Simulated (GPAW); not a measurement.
# NaCN (Imm2) in GPAW: equation of state

How stiff is NaCN in PBE, and what volume does it want? The cell is scaled to several volumes.

Program: GPAW 26.7.0. These are calculated values, not measurements. Logs are shortened: lines on timing, memory, paths and dates and some standing lists are left out, and cuts for length are marked. The log counts tension as positive stress, the text compression.

**1. The structure**

It takes space group Imm2 (No. 44, orthorhombic). Conventional cell: a = 3.686 Å, b = 5.610 Å, c = 4.830 Å, α = 90.00°, β = 90.00°, γ = 90.00°. Na (site symmetry mm2) is surrounded by 4 N at 2.54 to 2.88 Å and 4 C at 2.65 to 2.85 Å. Around N (site symmetry mm2) lie 1 C at 1.18 Å. Around C (site symmetry mm2) lie 1 N at 1.18 Å.

The cell comes from a database or a generator and needn't be the stable form of this composition.

**2. Equation of state, PBE**

File run.py:

```python
from ase.eos import EquationOfState
from ase.io import Trajectory, read
from ase.units import GPa
from gpaw import GPAW, PW

atoms = read('NaCN.xyz')

traj = Trajectory('eos.traj', 'w')
volumes, energies = [], []
for x in [0.94, 0.96, 0.98, 1.0, 1.02, 1.04, 1.06]:
    a = atoms.copy()
    a.set_cell(atoms.cell * x**(1 / 3), scale_atoms=True)
    calc = GPAW(mode=PW(800),
                xc='PBE',
                kpts={'size': (9, 9, 9), 'gamma': True},
                occupations={'name': 'fermi-dirac', 'width': 0.05},
                nbands=17,
                convergence={'density': 1e-05, 'energy': 1e-05},
                maxiter=150,
                txt=f'eos-{x:.2f}.txt')
    a.calc = calc
    energies.append(a.get_potential_energy(force_consistent=True))
    volumes.append(a.get_volume())
    p = -a.get_stress()[:3].mean() / GPa
    calc.write(f'eos-{x:.2f}.gpw')
    traj.write(a)
    print(f'{x:.2f} {volumes[-1]:10.4f} A^3 {energies[-1]:14.6f} eV {p:9.3f} GPa', flush=True)

v0, e0, B = EquationOfState(volumes, energies, eos='birchmurnaghan').fit()
print(f'V0 = {v0:.4f} A^3, E0 = {e0:.6f} eV, B0 = {B / GPa:.2f} GPa')
```

File NaCN.xyz:

```xyz
3
Lattice="-1.8428260000 2.8052120000 2.4148660000 1.8428260000 -2.8052120000 2.4148660000 1.8428260000 2.8052120000 -2.4148660000" Properties=species:S:1:pos:R:3 pbc="T T T"
Na     0.0000000000      0.0000000000      0.0551458800
N      1.8428260000      0.0000000000      1.7988385131
C      0.0000000000      2.8052120000      0.5608816069
```

Potentials or basis: GPAW PAW data sets (gpaw-data 1.2.1), pw.

Started as:

```
OMP_NUM_THREADS=1 python run.py
```

Log:

```text
__  _  _
 | _ |_)|_||  |
 |__||  | ||/\| - 26.7.0

Input parameters:
  mode=PW(ecut=800.0),
  convergence={'density': 1e-05, 'energy': 1e-05},
  kpts=MonkhorstPack(size=(9, 9, 9), gamma=True),
  maxiter=150,
  nbands=17,
  occupations=Occupations(name='fermi-dirac', width=0.05),
  xc=XC(name='PBE')

Diagonalizing LCAO Hamiltonian
Converting LCAO to pw mode

         C N

       Na

Atoms  # Å, Bohr magnetons
|   | symbol |        x |         y |        z |    initial magnetic moments |
|---|--------|----------|-----------|----------|-----------------------------|
| 0 |     Na | 0.000000 |  0.000000 | 0.054020 | ( 0.0000,  0.0000,  0.0000) |
| 1 |      N | 1.805207 | -0.000000 | 1.762117 | ( 0.0000,  0.0000,  0.0000) |
| 2 |      C | 0.000000 |  2.747947 | 0.549432 | ( 0.0000,  0.0000,  0.0000) |

Unit cell  # Å
| periodic |         x |         y |         z |  lengths |     angles |
|----------|-----------|-----------|-----------|----------|------------|
|      yes | -1.805207 |  2.747947 |  2.365569 | 4.050420 | 127.065798 |
|      yes |  1.805207 | -2.747947 |  2.365569 | 4.050420 |  94.557054 |
|      yes |  1.805207 |  2.747947 | -2.365569 | 4.050420 | 108.530924 |

Number of symmetries: 4
Symmetry operations  # r_c * U_cc + t_c -> r_c
|   | kind |            matrix            |
|---|------|------------------------------|
| 0 |  σ   |  1, 1, 1,  0, 0,-1,  0,-1, 0 |
| 1 |  E   |  1, 0, 0,  0, 1, 0,  0, 0, 1 |
| 2 |  C2  |  0, 1, 0,  1, 0, 0, -1,-1,-1 |
| 3 |  σ   |  0, 0,-1,  1, 1, 1, -1, 0, 0 |

BZ-sampling:
  Number of BZ points: 729
  Number of IBZ points: 125

  Monkhorst-Pack size: [9, 9, 9]
  Monkhorst-Pack shift: [0, 0, 0]

K-points  # in reciprocal-cell coordinates
|     |                                coordinates |     weight |
|-----|--------------------------------------------|------------|
|   0 | (  0.00000000,   0.00000000,   0.00000000) | 0.00137174 |
|   1 | (  0.11111111,  -0.11111111,  -0.11111111) | 0.00274348 |
|   2 | (  0.11111111,  -0.11111111,   0.00000000) | 0.00548697 |
|   3 | (  0.11111111,  -0.11111111,   0.11111111) | 0.00274348 |
|   4 | (  0.11111111,   0.00000000,  -0.11111111) | 0.00548697 |
|   5 | (  0.11111111,   0.00000000,   0.00000000) | 0.00548697 |
|   6 | (  0.11111111,   0.11111111,  -0.11111111) | 0.00274348 |
|   7 | (  0.22222222,  -0.22222222,  -0.22222222) | 0.00274348 |
|   8 | (  0.22222222,  -0.22222222,  -0.11111111) | 0.00548697 |
|   9 | (  0.22222222,  -0.22222222,   0.00000000) | 0.00548697 |
| ... |                                            |            |
| 124 | (  0.44444444,   0.44444444,   0.44444444) | 0.01097394 |

Plane wave coefficients: 2443
Cutoff: 800.0 eV

Spin-components: 1 (collinear spins)
Bands:           17
Projectors:      15
Spin-degeneracy: 2
Datatype:        complex128

Parallelization:
  kpt:    1
  domain: 1
  band:   1

Density:
  Valence electrons: 16.0
  Components: 1
  Grid points: [27 27 27]
  Charge: 0.0  # |e|

Potential:
  Grid points: [27 27 27]

species:
  Na:
    name:    Sodium
    Z:       11.0
    valence: 7
    core:    4
    charge:  0.0  # [|e|]
    compensation charges:
      type: gauss
      rc: 0.37  # [Å]
      lmax: 2
    cutoffs:
      filter: 2.17  # [Å]
      core: 2.59  # [Å]
    projectors
    | kind |    occ | energy [eV] | rcut [Å] |
    |------|--------|-------------|----------|
    |   3s |  1.000 |      -2.744 |    1.201 |
    |   2p |  6.000 |     -28.672 |    1.217 |
    |   3p |  0.000 |      -0.743 |    1.217 |
    |    s |        |      24.468 |    1.201 |
    |    d |        |       0.000 |    1.238 |

    Using partial waves for Na as LCAO basis

  N:
    name:    Nitrogen
    Z:       7.0
    valence: 5
    core:    2
    charge:  0.0  # [|e|]
    compensation charges:
      type: gauss
      rc: 0.18  # [Å]
      lmax: 2
    cutoffs:
      filter: 1.11  # [Å]
      core: 0.96  # [Å]
    projectors
    | kind |    occ | energy [eV] | rcut [Å] |
    |------|--------|-------------|----------|
    |   2s |  2.000 |     -18.583 |    0.603 |
    |   2p |  3.000 |      -7.089 |    0.529 |
    |    s |        |       8.629 |    0.603 |
    |    p |        |      20.123 |    0.529 |
    |    d |        |       0.000 |    0.577 |

    Using partial waves for N as LCAO basis

  C:
    name:    Carbon
    Z:       6.0
    valence: 4
    core:    2
    charge:  0.0  # [|e|]
    compensation charges:
      type: gauss
      rc: 0.20  # [Å]
      lmax: 2
    cutoffs:
      filter: 1.14  # [Å]
      core: 1.14  # [Å]
    projectors
    | kind |    occ | energy [eV] | rcut [Å] |
    |------|--------|-------------|----------|
    |   2s |  2.000 |     -13.751 |    0.635 |
    |   2p |  2.000 |      -5.284 |    0.635 |
    |    s |        |      13.461 |    0.635 |
    |    p |        |      21.927 |    0.635 |
    |    d |        |       0.000 |    0.635 |

    Using partial waves for C as LCAO basis

Reference energy: -6927.960117  # eV

eigensolver:
  PPCG
  Converge bands: occupied
  niter=2

density mixing:
  MSR1-Mixer
  Pratt-step length: 0.05
  Maximum mixing coefficient: 0.75
  Old densities: 10
  SVD Regularization: 0.005
  Good broyden scale: 1.0
  Trust region scale: 1.0
  Backstep threshold: 4.0
  History deletion threshold: 6.0
  Fourier metric: weight=20.0, sigma=0.015

occupation numbers:
  Fermi-Dirac:
    width: 0.0500  # eV

poisson solver:
  ecut: 6400.0  # eV

xc functional:
  name: PBE with 2 nearest neighbor stencil

convergence criteria:
- Maximum integral of absolute [dens]ity change: 1e-05 electrons / valence electron
- Maximum [total energy] change in last 3 cyles: 1e-05 eV / valence electron
- Maximum integral of absolute [eigenst]ate change: 4e-08 eV^2 / valence electron
maximum number of iterations: 150

SCF iterations
|iter     | |      energy | eigst |  dens |
|---------|-|-------------|-------|-------|
|iter:   1| |  -21.199189 | +0.38 |       |
|iter:   2| |  -20.870859 | -1.60 | -0.92 |
|iter:   3| |  -19.493936 | -1.00 | -0.96 |
|iter:   4| |  -19.490831 | -1.80 | -1.55 |
|iter:   5| |  -19.459268 | -2.45 | -1.74 |
|iter:   6| |  -19.460856 | -3.82 | -2.12 |
|iter:   7| |  -19.460946 | -5.31 | -3.00 |
|iter:   8| |  -19.460970c| -6.07 | -3.36 |
|iter:   9| |  -19.460971c| -7.59c| -4.37 |
|iter:  10| |  -19.460971c| -7.75c| -4.96 |
|iter:  11| |  -19.460971c| -8.44c| -5.63c|

Converged in 11 steps
Energy contributions relative to reference atoms: (reference = -6927.960117)

Energy contributions:
  Kinetic:          24.606378
  Coulomb:         -25.842341
  Zero:              0.069638
  External:          0.000000
  Xc:              -18.294645
  Entropy:          -0.000000
  Spinorbit:         0.000000
  ----------------------------
  Free energy:     -19.460971
  Extrapolated:    -19.460971

dipole moment: (-1.782624, -2.408596, -2.103316)  # |e|*Ang

Fermi level: -0.056
Eigenvalues  # (at kpt = [0.000, 0.000, 0.000])
| band index |      eig [eV] | occ [0-2] |
|------------|---------------|-----------|
|          0 |       -21.801 |     2.000 |
|          1 |       -21.781 |     2.000 |
|          2 |       -21.736 |     2.000 |
|          3 |       -16.876 |     2.000 |
|          4 |        -4.383 |     2.000 |
|          5 |        -3.004 |     2.000 |
|          6 |        -2.557 |     2.000 |
|          7 |        -2.330 |     2.000 |
|          8 |         4.457 |     0.000 |
|          9 |         5.985 |     0.000 |
|         10 |         7.612 |     0.000 |
|         11 |        12.426 |     0.000 |
|         12 |        12.461 |     0.000 |
|         13 |        13.501 |     0.000 |
|         14 |        14.725 |     0.000 |
|         15 |        15.563 |     0.000 |
|         16 |        16.626 |     0.000 |

Gap: 5.460 eV
Transition (v -> c):
  (s=0, k=51, n=7, [0.33, 0.22, 0.33]) -> (s=0, k=86, n=8, [0.44, 0.00, -0.44])
Direct/indirect transitions are different
Direct gap: 5.487 eV
Transition at: (s=0, k=86, n=7, [0.44, 0.00, -0.44])

Stress tensor  # eV/Ang^3
|         x |         y |         z |
|-----------|-----------|-----------|
| -0.005606 |  0.000000 | -0.000000 |
|  0.000000 | -0.005785 |  0.000000 |
| -0.000000 |  0.000000 | -0.074581 |

# Writing to eos-0.94.gpw (mode='')
```

It took 14 min on 1 thread of Arm Neoverse V1, shared host; peak memory 0.54 GiB.

Results:

```
Equilibrium volume                        : 16.66 Å³/atom
Bulk modulus at fixed shape and positions : 70 GPa
Pressure derivative of the bulk modulus   : 3.9
```

Energy against volume, from the lowest point:
| volume (Å³/atom) | energy (meV/atom) |
| --- | --- |
| 15.646 | 15.00 |
| 15.979 | 6.55 |
| 16.312 | 1.66 |
| 16.645 | 0.00 |
| 16.978 | 1.28 |
| 17.311 | 5.19 |
| 17.644 | 11.53 |

Caveat: the cell was scaled at fixed shape and fractional positions, which overstates the stiffness of a crystal with free parameters, most of all of layers and chains.
